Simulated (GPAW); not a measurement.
# HfTe2 (P-3m1) in GPAW: settings compared, part 2 of 2

GPAW 26.7.0.

## (4) Relaxation of cell and atoms, RPBE

run.py reads:

```python
from ase.filters import FrechetCellFilter
from ase.io import read, write
from ase.optimize import FIRE
from gpaw import GPAW, PW

atoms = read('HfTe2.xyz')

calc = GPAW(mode=PW(600),
            xc='RPBE',
            kpts={'size': (8, 8, 4), 'gamma': True},
            occupations={'name': 'fermi-dirac', 'width': 0.05},
            nbands=24,
            convergence={'density': 1e-05, 'forces': 0.0001},
            maxiter=150,
            txt='gpaw.txt')
atoms.calc = calc
opt = FIRE(FrechetCellFilter(atoms), trajectory='relax.traj', logfile='-')
done = opt.run(fmax=0.02, steps=100)
calc.write('gs.gpw')
write('result.traj', atoms)
print('Converged:', done)
print('Cell:', atoms.cell.cellpar().round(4))
print('Volume:', round(atoms.get_volume(), 4))
print(atoms.get_scaled_positions().round(5))
```

HfTe2.xyz reads:

```xyz
3
Lattice="3.9924001523 0.0000000000 0.0000000000 -1.9962000762 3.4575199540 0.0000000000 0.0000000000 0.0000000000 7.0323627100" Properties=species:S:1:pos:R:3 pbc="T T T"
Hf     0.0000000000      0.0000000000      0.0000000000
Te     1.9962000763      1.1525066512      5.2932548408
Te    -0.0000000002      2.3050133028      1.7391078692
```

Potentials or basis: the program's PAW data sets (release 1.2.1) made for this functional, pw.

Launch:

```console
$ OMP_NUM_THREADS=1 python run.py
```

Results (log left out):

```
Free energy                            : -15.4604 eV
Relaxed volume                         : 40.67 Å³/atom
Relaxed cell                           : a = 4.026 Å, b = 4.026 Å, c = 8.691 Å, α = 90.00°, β = 90.00°, γ = 120.00°
Space group after relaxing (to 0.05 Å) : P-3m1 (No. 164)
Energy gained by relaxing              : 32.3 meV/atom
Ionic steps                            : 36
Pressure after relaxing                : 0.0 GPa
Largest force after relaxing           : 0.010 eV/Å
Band gap on the k mesh                 : none (metal or under the smearing width)
```

Forces in eV/Å, atoms in the order of the input:
```
Hf   0.000  0.000  0.000
Te   0.000  0.000  0.010
Te   0.000  0.000 -0.010
```

The path:
| step | energy change (eV) | largest force (eV/Å) | pressure (GPa) | volume (Å³) |
| --- | --- | --- | --- | --- |
| 1 | 0.0000 | 0.3099 | 2.29 | 97.07 |
| 2 | -0.0080 | 0.2269 | 1.89 | 97.52 |
| 3 | -0.0184 | 0.0806 | 1.19 | 98.35 |
| 4 | -0.0243 | 0.0954 | 0.36 | 99.44 |
| 5 | -0.0237 | 0.2508 | -0.38 | 100.58 |
| 6 | -0.0240 | 0.2436 | -0.35 | 100.56 |
| 7 | -0.0247 | 0.2295 | -0.29 | 100.52 |
| 8 | -0.0257 | 0.2092 | -0.20 | 100.47 |
| 9 | -0.0267 | 0.1835 | -0.10 | 100.40 |
| 10 | -0.0278 | 0.1539 | 0.03 | 100.34 |
| 11 | -0.0288 | 0.1221 | 0.16 | 100.29 |
| 12 | -0.0297 | 0.0905 | 0.29 | 100.25 |
| 13 | -0.0306 | 0.0590 | 0.41 | 100.25 |
| 14 | -0.0315 | 0.0313 | 0.52 | 100.32 |
| 15 | -0.0328 | 0.0117 | 0.58 | 100.46 |
| 16 | -0.0345 | 0.0043 | 0.59 | 100.71 |
| 17 | -0.0367 | 0.0122 | 0.52 | 101.09 |
| 18 | -0.0395 | 0.0363 | 0.39 | 101.61 |
| 19 | -0.0426 | 0.0724 | 0.19 | 102.28 |
| 20 | -0.0457 | 0.1070 | 0.01 | 103.04 |
| 21 | -0.0493 | 0.1212 | -0.09 | 103.82 |
| 22 | -0.0538 | 0.1014 | -0.04 | 104.54 |
| 23 | -0.0588 | 0.0481 | 0.16 | 105.23 |
| 24 | -0.0637 | 0.0042 | 0.34 | 106.12 |
| 25 | -0.0693 | 0.0043 | 0.31 | 107.44 |
| 26 | -0.0753 | 0.0553 | 0.04 | 109.29 |
| 27 | -0.0808 | 0.0759 | -0.08 | 111.27 |
| 28 | -0.0863 | 0.0023 | 0.18 | 113.10 |
| 29 | -0.0910 | 0.0091 | 0.15 | 115.66 |
| 30 | -0.0941 | 0.0765 | -0.22 | 119.08 |
| 31 | -0.0963 | 0.0662 | 0.24 | 121.65 |
| 32 | -0.0968 | 0.0287 | 0.11 | 121.83 |
| 33 | -0.0969 | 0.0255 | -0.07 | 122.08 |
| 34 | -0.0969 | 0.0226 | -0.06 | 122.07 |
| 35 | -0.0969 | 0.0172 | -0.04 | 122.05 |
| 36 | -0.0969 | 0.0098 | -0.01 | 122.02 |

Final structure:
```
Hf Te
1.0
     4.02633    0.00000    0.00000
    -2.01316    3.48690    0.00000
     0.00000    0.00000    8.69096
Hf Te
1 2
Direct
  0.00000 0.00000 0.00000
  0.66667 0.33333 0.79623
  0.33333 0.66667 0.20377
```

Levels at points of the mesh, in eV from the Fermi level:
```
           k point  band 10  band 11  band 12  band 13  band 14  band 15
(0.00, 0.00, 0.00)    -1.18     0.16     0.16     0.85     0.85     0.90
(0.00, 0.00, 0.50)    -1.59     0.15     0.15     0.85     0.85     1.08
(0.50, 0.50, 0.00)    -2.23    -1.93    -1.20     0.04     2.25     2.28
(0.50, 0.50, 0.50)    -2.24    -1.80    -1.18     0.00     2.24     2.29
```

Caveat: the real-space grid changes only in steps as the cell moves; the volume moved by over 15 % at a fixed basis, so the end points are rough; this functional lacks dispersion, which binds the layers, so the pressure and a relaxed spacing across them are unreliable, and here the layers came unbound.

## (5) Relaxation of cell and atoms, PBE

run.py reads:

```python
from ase.filters import FrechetCellFilter
from ase.io import read, write
from ase.optimize import FIRE
from gpaw import GPAW, PW

atoms = read('POSCAR')

calc = GPAW(mode=PW(600),
            xc='PBE',
            kpts={'size': (6, 6, 3), 'gamma': True},
            occupations={'name': 'fermi-dirac', 'width': 0.05},
            nbands=24,
            convergence={'density': 1e-06, 'energy': 1e-06, 'eigenstates': 1e-10},
            maxiter=150,
            txt='gpaw.txt')
atoms.calc = calc
opt = FIRE(FrechetCellFilter(atoms), trajectory='relax.traj', logfile='-')
done = opt.run(fmax=0.05, steps=40)
calc.write('gs.gpw')
write('result.traj', atoms)
print('Converged:', done)
print('Cell:', atoms.cell.cellpar().round(4))
print('Volume:', round(atoms.get_volume(), 4))
print(atoms.get_scaled_positions().round(5))
```

POSCAR reads:

```
HfTe2
1.0
    3.9924001523      0.0000000000      0.0000000000
   -1.9962000762      3.4575199540      0.0000000000
    0.0000000000      0.0000000000      7.0323627100
Hf Te
1 2
Direct
    0.0000000000      0.0000000000      0.0000000000
    0.6666666667      0.3333333333      0.7526993500
    0.3333333333      0.6666666667      0.2473006500
```

Potentials or basis: GPAW PAW data sets (gpaw-data 1.2.1), pw.

Launch:

```console
$ OMP_NUM_THREADS=1 python run.py
```

gpaw.txt:

```text
__  _  _
 | _ |_)|_||  |
 |__||  | ||/\| - 26.7.0

Input parameters:
  mode=PW(ecut=600.0),
  convergence={'density': 1e-06, 'energy': 1e-06, 'eigenstates': 1e-10},
  kpts=MonkhorstPack(size=(6, 6, 3), gamma=True),
  maxiter=150,
  nbands=24,
  occupations=Occupations(name='fermi-dirac', width=0.05),
  xc=XC(name='PBE')

Diagonalizing LCAO Hamiltonian
Converting LCAO to pw mode

             Te

         Te

       Hf

Atoms  # Å, Bohr magnetons
|   | symbol |         x |        y |        z |    initial magnetic moments |
|---|--------|-----------|----------|----------|-----------------------------|
| 0 |     Hf |  0.000000 | 0.000000 | 0.000000 | ( 0.0000,  0.0000,  0.0000) |
| 1 |     Te |  1.996200 | 1.152507 | 5.293255 | ( 0.0000,  0.0000,  0.0000) |
| 2 |     Te | -0.000000 | 2.305013 | 1.739108 | ( 0.0000,  0.0000,  0.0000) |

Unit cell  # Å
| periodic |         x |        y |        z |  lengths |     angles |
|----------|-----------|----------|----------|----------|------------|
|      yes |  3.992400 | 0.000000 | 0.000000 | 3.992400 |  90.000000 |
|      yes | -1.996200 | 3.457520 | 0.000000 | 3.992400 |  90.000000 |
|      yes |  0.000000 | 0.000000 | 7.032363 | 7.032363 | 120.000000 |

Number of symmetries: 12
Symmetry operations  # r_c * U_cc + t_c -> r_c
|    | kind |            matrix            |
|----|------|------------------------------|
|  0 |  σ   |  1, 1, 0,  0,-1, 0,  0, 0, 1 |
|  1 |  S6  |  1, 1, 0, -1, 0, 0,  0, 0,-1 |
|  2 |  E   |  1, 0, 0,  0, 1, 0,  0, 0, 1 |
|  3 |  C2  |  1, 0, 0, -1,-1, 0,  0, 0,-1 |
|  4 |  C2  |  0, 1, 0,  1, 0, 0,  0, 0,-1 |
|  5 |  C3  |  0, 1, 0, -1,-1, 0,  0, 0, 1 |
|  6 |  S6  |  0,-1, 0,  1, 1, 0,  0, 0,-1 |
|  7 |  σ   |  0,-1, 0, -1, 0, 0,  0, 0, 1 |
|  8 |  σ   | -1, 0, 0,  1, 1, 0,  0, 0, 1 |
[... 216 lines left out ...]
       Hf

Atoms  # Å, Bohr magnetons
|   | symbol |         x |        y |        z |    initial magnetic moments |
|---|--------|-----------|----------|----------|-----------------------------|
| 0 |     Hf |  0.000000 | 0.000000 | 0.000000 | ( 0.0000,  0.0000,  0.0000) |
| 1 |     Te |  1.996174 | 1.152491 | 5.296385 | ( 0.0000,  0.0000,  0.0000) |
| 2 |     Te | -0.000000 | 2.304983 | 1.743048 | ( 0.0000,  0.0000,  0.0000) |

Unit cell  # Å
| periodic |         x |         y |         z |  lengths |     angles |
|----------|-----------|-----------|-----------|----------|------------|
|      yes |  3.992347 | -0.000000 |  0.000000 | 3.992347 |  90.000000 |
|      yes | -1.996174 |  3.457474 | -0.000000 | 3.992347 |  90.000000 |
|      yes |  0.000000 | -0.000000 |  7.039433 | 7.039433 | 120.000000 |
[... 205 lines left out ...]
No gap
No difference between direct/indirect transitions

Stress tensor  # eV/Ang^3
|         x |        y |         z |
|-----------|----------|-----------|
|  0.000777 | 0.000000 |  0.000000 |
|  0.000000 | 0.000777 |  0.000000 |
| -0.000000 | 0.000000 | -0.008055 |

Forces  # eV/Ang
|        x |        y |        z |
|----------|----------|----------|
|  0.00000 |  0.00000 |  0.00000 |  # Hf   0
|  0.00000 |  0.00000 | -0.18365 |  # Te   1
| -0.00000 | -0.00000 |  0.18365 |  # Te   2
[... 7 lines left out ...]
       Hf

Atoms  # Å, Bohr magnetons
|   | symbol |         x |        y |        z |    initial magnetic moments |
|---|--------|-----------|----------|----------|-----------------------------|
| 0 |     Hf |  0.000000 | 0.000000 | 0.000000 | ( 0.0000,  0.0000,  0.0000) |
| 1 |     Te |  1.995963 | 1.152370 | 5.302294 | ( 0.0000,  0.0000,  0.0000) |
| 2 |     Te | -0.000000 | 2.304739 | 1.750356 | ( 0.0000,  0.0000,  0.0000) |

Unit cell  # Å
| periodic |         x |         y |         z |  lengths |     angles |
|----------|-----------|-----------|-----------|----------|------------|
|      yes |  3.991926 | -0.000000 |  0.000000 | 3.991926 |  90.000000 |
|      yes | -1.995963 |  3.457109 | -0.000000 | 3.991926 |  90.000000 |
|      yes |  0.000000 | -0.000000 |  7.052650 | 7.052650 | 120.000000 |
[... 205 lines left out ...]
No gap
No difference between direct/indirect transitions

Stress tensor  # eV/Ang^3
|        x |         y |         z |
|----------|-----------|-----------|
| 0.001900 |  0.000000 |  0.000000 |
| 0.000000 |  0.001900 | -0.000000 |
| 0.000000 | -0.000000 | -0.005762 |

Forces  # eV/Ang
|        x |        y |        z |
|----------|----------|----------|
|  0.00000 |  0.00000 |  0.00000 |  # Hf   0
|  0.00000 | -0.00000 | -0.11983 |  # Te   1
| -0.00000 |  0.00000 |  0.11983 |  # Te   2
[... 713 lines left out ...]
No gap
No difference between direct/indirect transitions

Stress tensor  # eV/Ang^3
|         x |        y |         z |
|-----------|----------|-----------|
|  0.004166 | 0.000000 | -0.000000 |
|  0.000000 | 0.004166 |  0.000000 |
| -0.000000 | 0.000000 |  0.001943 |

Forces  # eV/Ang
|        x |        y |        z |
|----------|----------|----------|
|  0.00000 | -0.00000 |  0.00000 |  # Hf   0
| -0.00000 |  0.00000 |  0.09038 |  # Te   1
|  0.00000 |  0.00000 | -0.09038 |  # Te   2
[... 471 lines left out ...]
Stress tensor  # eV/Ang^3
|        x |        y |        z |
|----------|----------|----------|
| 0.003757 | 0.000000 | 0.000000 |
| 0.000000 | 0.003757 | 0.000000 |
| 0.000000 | 0.000000 | 0.001459 |

Forces  # eV/Ang
|       x |        y |        z |
|---------|----------|----------|
| 0.00000 |  0.00000 |  0.00000 |  # Hf   0
| 0.00000 |  0.00000 |  0.07699 |  # Te   1
| 0.00000 | -0.00000 | -0.07699 |  # Te   2

Interpolating wave functions to new cell
[... 468 lines left out ...]
No gap
No difference between direct/indirect transitions

Stress tensor  # eV/Ang^3
|        x |         y |         z |
|----------|-----------|-----------|
| 0.002866 |  0.000000 |  0.000000 |
| 0.000000 |  0.002866 | -0.000000 |
| 0.000000 | -0.000000 |  0.000423 |

Forces  # eV/Ang
|        x |       y |        z |
|----------|---------|----------|
|  0.00000 | 0.00000 |  0.00000 |  # Hf   0
|  0.00000 | 0.00000 |  0.04831 |  # Te   1
| -0.00000 | 0.00000 | -0.04831 |  # Te   2

Interpolating wave functions to new cell
[... 228 lines left out ...]
Stress tensor  # eV/Ang^3
|        x |        y |         z |
|----------|----------|-----------|
| 0.002281 | 0.000000 |  0.000000 |
| 0.000000 | 0.002281 |  0.000000 |
| 0.000000 | 0.000000 | -0.000237 |

Forces  # eV/Ang
|       x |        y |        z |
|---------|----------|----------|
| 0.00000 | -0.00000 |  0.00000 |  # Hf   0
| 0.00000 |  0.00000 |  0.03004 |  # Te   1
| 0.00000 | -0.00000 | -0.03004 |  # Te   2

Interpolating wave functions to new cell
[... 225 lines left out ...]
No gap
No difference between direct/indirect transitions

Stress tensor  # eV/Ang^3
|        x |         y |         z |
|----------|-----------|-----------|
| 0.001637 |  0.000000 |  0.000000 |
| 0.000000 |  0.001637 | -0.000000 |
| 0.000000 | -0.000000 | -0.000937 |

Forces  # eV/Ang
|        x |       y |        z |
|----------|---------|----------|
|  0.00000 | 0.00000 |  0.00000 |  # Hf   0
|  0.00000 | 0.00000 |  0.01064 |  # Te   1
| -0.00000 | 0.00000 | -0.01064 |  # Te   2

Interpolating wave functions to new cell
[... 2162 lines left out ...]
Stress tensor  # eV/Ang^3
|         x |         y |         z |
|-----------|-----------|-----------|
| -0.000018 | -0.000000 |  0.000000 |
| -0.000000 | -0.000018 | -0.000000 |
|  0.000000 | -0.000000 | -0.002088 |

Forces  # eV/Ang
|       x |        y |        z |
|---------|----------|----------|
| 0.00000 |  0.00000 |  0.00000 |  # Hf   0
| 0.00000 |  0.00000 | -0.02257 |  # Te   1
| 0.00000 | -0.00000 |  0.02257 |  # Te   2

Interpolating wave functions to new cell
[... 224 lines left out ...]
No gap
No difference between direct/indirect transitions

Stress tensor  # eV/Ang^3
|        x |         y |         z |
|----------|-----------|-----------|
| 0.000070 |  0.000000 |  0.000000 |
| 0.000000 |  0.000070 | -0.000000 |
| 0.000000 | -0.000000 | -0.001910 |

Forces  # eV/Ang
|        x |        y |        z |
|----------|----------|----------|
| -0.00000 |  0.00000 |  0.00000 |  # Hf   0
|  0.00000 | -0.00000 | -0.01786 |  # Te   1
| -0.00000 |  0.00000 |  0.01786 |  # Te   2
[... 226 lines left out ...]
No gap
No difference between direct/indirect transitions

Stress tensor  # eV/Ang^3
|         x |        y |         z |
|-----------|----------|-----------|
|  0.000174 | 0.000000 | -0.000000 |
|  0.000000 | 0.000174 |  0.000000 |
| -0.000000 | 0.000000 | -0.001697 |

Forces  # eV/Ang
|        x |        y |        z |
|----------|----------|----------|
|  0.00000 |  0.00000 |  0.00000 |  # Hf   0
|  0.00000 | -0.00000 | -0.01220 |  # Te   1
| -0.00000 |  0.00000 |  0.01220 |  # Te   2
[... 236 lines left out ...]
Forces  # eV/Ang
|        x |        y |        z |
|----------|----------|----------|
| -0.00000 | -0.00000 |  0.00000 |  # Hf   0
|  0.00000 | -0.00000 | -0.00560 |  # Te   1
| -0.00000 |  0.00000 |  0.00560 |  # Te   2

# Writing to gs.gpw (mode='')
```

Results:

```
Free energy                            : -16.4118 eV
Relaxed volume                         : 32.28 Å³/atom
Relaxed cell                           : a = 3.965 Å, b = 3.965 Å, c = 7.112 Å, α = 90.00°, β = 90.00°, γ = 120.00°
Space group after relaxing (to 0.05 Å) : P-3m1 (No. 164)
Energy gained by relaxing              : 3.5 meV/atom
Ionic steps                            : 24
Pressure after relaxing                : 0.0 GPa
Largest force after relaxing           : 0.006 eV/Å
Band gap on the k mesh                 : none (metal or under the smearing width)
```

Forces on the atoms (eV/Å):
```
Hf   0.000  0.000  0.000
Te   0.000  0.000 -0.006
Te   0.000  0.000  0.006
```

Stress tensor (GPa, compression positive):
```
-0.05  0.00  0.00
 0.00 -0.05  0.00
 0.00  0.00  0.23
```

The path:
| step | energy change (eV) | largest force (eV/Å) | pressure (GPa) | volume (Å³) |
| --- | --- | --- | --- | --- |
| 1 | 0.0000 | 0.2189 | 0.48 | 97.07 |
| 2 | -0.0018 | 0.1836 | 0.35 | 97.17 |
| 3 | -0.0044 | 0.1198 | 0.10 | 97.33 |
| 4 | -0.0065 | 0.0401 | -0.18 | 97.50 |
| 5 | -0.0077 | 0.0366 | -0.43 | 97.60 |
| 6 | -0.0082 | 0.0904 | -0.55 | 97.55 |
| 7 | -0.0084 | 0.0858 | -0.53 | 97.53 |
| 8 | -0.0086 | 0.0770 | -0.48 | 97.47 |
| 9 | -0.0089 | 0.0643 | -0.41 | 97.40 |
| 10 | -0.0093 | 0.0483 | -0.33 | 97.30 |
| 11 | -0.0096 | 0.0300 | -0.23 | 97.19 |
| 12 | -0.0099 | 0.0106 | -0.12 | 97.06 |
| 13 | -0.0100 | 0.0081 | -0.02 | 96.94 |
| 14 | -0.0101 | 0.0254 | 0.09 | 96.81 |
| 15 | -0.0101 | 0.0381 | 0.18 | 96.70 |
| 16 | -0.0102 | 0.0373 | 0.17 | 96.71 |
| 17 | -0.0102 | 0.0358 | 0.17 | 96.71 |
| 18 | -0.0102 | 0.0335 | 0.16 | 96.72 |
| 19 | -0.0102 | 0.0305 | 0.15 | 96.73 |
| 20 | -0.0103 | 0.0268 | 0.13 | 96.75 |
| 21 | -0.0103 | 0.0226 | 0.11 | 96.76 |
| 22 | -0.0104 | 0.0179 | 0.09 | 96.78 |
| 23 | -0.0104 | 0.0122 | 0.07 | 96.81 |
| 24 | -0.0105 | 0.0056 | 0.05 | 96.83 |

Final structure:
```cif
data_structure
_symmetry_space_group_name_H-M 'P 1'
_symmetry_Int_Tables_number 1
_cell_length_a 3.9650
_cell_length_b 3.9650
_cell_length_c 7.1122
_cell_angle_alpha 90.000
_cell_angle_beta 90.000
_cell_angle_gamma 120.000
_cell_volume 96.83
loop_
_atom_site_label
_atom_site_type_symbol
_atom_site_fract_x
_atom_site_fract_y
_atom_site_fract_z
_atom_site_occupancy
Hf1 Hf 0.00000 0.00000 0.00000 1
Te1 Te 0.66667 0.33333 0.75044 1
Te2 Te 0.33333 0.66667 0.24956 1
```

Levels at points of the mesh, in eV from the Fermi level:
| k point | band 8 | band 9 | band 10 | band 11 | band 12 | band 13 | band 14 | band 15 | band 16 | band 17 |
| --- | --- | --- | --- | --- | --- | --- | --- | --- | --- | --- |
| (0.00, 0.00, 0.00) | -2.06 | -2.06 | -0.33 | 0.37 | 0.37 | 0.79 | 0.93 | 0.93 | 3.94 | 3.94 |
| (0.50, 0.50, 0.00) | -3.49 | -2.62 | -2.35 | -2.14 | -1.20 | 0.09 | 2.43 | 2.49 | 3.31 | 4.54 |

Caveat: the real-space grid changes only in steps as the cell moves; this functional lacks dispersion, which binds the layers, so the pressure and a relaxed spacing across them are unreliable. The run has no spin-orbit coupling, so splittings on Hf, Te are missing.

## (6) Overview

| level | potentials or basis | k mesh | optimizer | fmax | max steps | gap on the mesh (eV) | pressure (GPa) | relaxed volume (Å³/atom) | largest force (eV/Å) |
| --- | --- | --- | --- | --- | --- | --- | --- | --- | --- |
| PBE+D4 | GPAW PAW data sets (gpaw-data 1.2.1), pw | 8 × 8 × 4 | LBFGS | 0.05 eV/Å | 100 | none | -0.1 | 29.00 | - |
| PBEsol+D3(BJ) | PAW data sets generated in the run's folder for this functional, pw | 8 × 8 × 4 | FIRE | 0.02 eV/Å | 40 | none | -0.1 | 26.32 | - |
| RPBE | the program's PAW data sets (release 1.2.1) made for this functional, pw | 8 × 8 × 4 | FIRE | 0.02 eV/Å | 100 | none | 0.0 | 40.67 | 0.01 |
| PBE | GPAW PAW data sets (gpaw-data 1.2.1), pw | 6 × 6 × 3 | FIRE | 0.05 eV/Å | 40 | none | 0.0 | 32.28 | 0.01 |

Alike in all rows: task relaxation of cell and atoms; no spin polarisation; cell relaxed; cutoff (eV) 600; smearing fermi-dirac 0.05 eV.

Caveats: the real-space grid changes only in steps as the cell moves; the volume moved by over 15 % at a fixed basis, so the end points are rough (some runs); this functional lacks dispersion, which binds the layers, so the pressure and a relaxed spacing across them are unreliable, and here the layers came unbound (some runs); this functional lacks dispersion, which binds the layers, so the pressure and a relaxed spacing across them are unreliable (some runs).

Absolute energies hang on the potentials; compare differences alone.
